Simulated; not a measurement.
Crystal: KCl (Sylvite).

```
CELL_PARAMETERS angstrom
0.00000 3.14647 3.14647
3.14647 0.00000 3.14647
3.14647 3.14647 0.00000
ATOMIC_POSITIONS crystal
K 0.00153 0.99692 0.00315
Cl 0.50396 0.49840 0.49428
```

The cell isn't the ideal one: atoms moved at random, drawn with an rms of 0.02 Å.

* Program: an electronic-structure code
* Task: relaxation of cell and atoms
* Functional: exchange-only PBE
* Dispersion: D4
* Potentials or basis: JTH PAW
* Cutoff: 930 eV (not typed: the program's choice for these potentials)
* k mesh: 6 × 6 × 6
* Occupations: cold, width 0.15 eV
* Spin: no spin polarisation

At the start: volume 31.15 Å³/atom.

Where does the relaxation end?

It ends after 5 steps and the volume is 37.28 Å³/atom (+19.7 %); space group Fm-3m (No. 225, to 0.05 Å).

The path:
| step | energy change (eV) | largest force (eV/Å) | volume (Å³) |
| --- | --- | --- | --- |
| 1 | 0.0000 | 0.0602 | 62.30 |
| 2 | -0.0914 | 0.0194 | 68.78 |
| 3 | -0.1118 | 0.0036 | 74.99 |
| 4 | -0.1119 | 0.0003 | 74.55 |
| 5 | -0.1124 | 0.0003 | 74.55 |

Final structure:
```
K Cl
1.0
    -0.00002    3.34048    3.34063
     3.34040   -0.00002    3.34064
     3.34033    3.34041    0.00005
K Cl
1 1
Cartesian
  -0.0120 0.0050 0.0013
  3.3281 3.3452 3.3421
```

Caveat: the volume moved by over 15 %; the plane-wave basis is chosen anew once the cell has moved, so the energies of steps on either side of that aren't comparable; the dispersion damping was fitted for another functional or another form of the correction.

Time and hardware: the run behind this (2 atoms in its input) took 2.1 min of wall time on one thread of Arm Neoverse V1, with a peak memory of 0.72 GiB. The command was `dft run input.yaml --threads 1 --pin off --max-ram 2560MiB --backend cpu --events-out ev --progress --plain --runs-dir out`. The host was shared with other jobs. The program was a development build.
